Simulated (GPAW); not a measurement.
PbO (Litharge):

```xyz
4
Lattice="3.9900 0.0000 0.0000 0.0000 3.9900 0.0000 0.0000 0.0000 5.0100" Properties=species:S:1:pos:R:3 pbc="T T T"
Pb    1.9950    0.0000    3.8076
Pb    0.0000    1.9950    1.2024
O     1.9950    1.9950    0.0000
O     0.0000    0.0000    0.0000
```

Base run:

| Quantity | Value |
| --- | --- |
| Program | GPAW 26.7.0 |
| Functional | PBEsol |
| Potentials or basis | PAW data sets generated in the run's folder for this functional |
| Cutoff | 650 eV |
| Basis | pw |
| k mesh | 6 × 6 × 5 |
| Occupations | fermi-dirac, width 0.05 eV |
| Spin | no spin polarisation |

Its results: band gap on the k mesh 1.07 eV, indirect (least direct gap 2.07 eV); pressure -2.7 GPa; largest force 0.395 eV/Å.

Q: The run is repeated on the same cell with these changes: functional from PBEsol to LDA; potentials or basis from PAW data sets generated in the run's folder for this functional to the program's PAW data sets (release 1.2.1) made for this functional; cutoff from 650 eV to 600 eV. What comes out?

A: Band gap on the k mesh 1.10 eV, indirect (least direct gap 2.07 eV); pressure -6.6 GPa; largest force 0.668 eV/Å.

Caveats: the cutoff is short for stress and forces, so pressures can be off by a GPa or more; spin-orbit coupling is left out, which as a rule narrows the gap of such compounds by several tenths of an eV; an odd mesh through Γ misses points on the zone boundary, where band edges often lie.

Wall time of the runs with 4 atoms in the input: PBEsol single point, 91 s on one thread of AMD EPYC 7R43 (Zen 3); LDA single point, 97 s on one thread of Intel Xeon at 2.5 GHz (Skylake/Cascade Lake). The times give a sense of scale, and aren't a controlled comparison. The hosts were shared, so the times are rough.
